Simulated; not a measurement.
Crystal: ZnGeAs2.

```
As Ge Zn
1.0
    -2.83500    2.83500    5.57500
     2.83500   -2.83500    5.57500
     2.83500    2.83500   -5.57500
As Ge Zn
4 2 2
Direct
  0.13900 0.62500 0.01400
  0.87500 0.86100 0.48600
  0.61100 0.12500 0.98600
  0.37500 0.38900 0.51400
  0.25000 0.75000 0.50000
  0.50000 0.50000 0.00000
  0.75000 0.25000 0.50000
  0.00000 0.00000 0.00000
```

Base run:

```yaml
Program: an electronic-structure code
Functional: PBEsol
Potentials_or_basis: built-in PAW
Cutoff: 420 eV
Density_cutoff: 1680 eV
k_mesh: 7 × 7 × 7
Occupations: fermi-dirac, width 0.05 eV
Spin: no spin polarisation
```

Its results: band gap on the k mesh 0.27 eV, direct; pressure 0.5 GPa; largest force 0.871 eV/Å.

Problem. After a change of settings the same cell gave: band gap on the k mesh 0.77 eV, direct; pressure 0.9 GPa; largest force 0.790 eV/Å. Which change was it?
A. functional from PBEsol to LDA
B. k mesh from 7 × 7 × 7 to 6 × 6 × 6; occupations from fermi-dirac, width 0.05 eV to fixed; potential files from those of the base run to others of the same set
C. functional from PBEsol to r2SCAN; cutoff from 420 eV to 500 eV; density cutoff from 1680 eV to 2000 eV

Solution. C.

r2SCAN gives the wider gap, since meta-GGAs in the generalised Kohn-Sham scheme recover part of the derivative discontinuity.

Caveats: the PAW data sets come from PBE, with cores solved anew for the run's functional, which leaves a small shift of forces and pressure.

Not every run made on this cell is shown here.

Wall time of the runs with 8 atoms in the input: PBEsol band structure (2 runs), 15 to 57 s each on 2 to 4 threads; LDA band structure, 67 s on 4 threads; r2SCAN band structure, 91 s on 4 threads. They ran on various AMD EPYC and Arm Neoverse processors. This isn't a like-for-like benchmark. The hosts were shared with other jobs. The program was a development build.
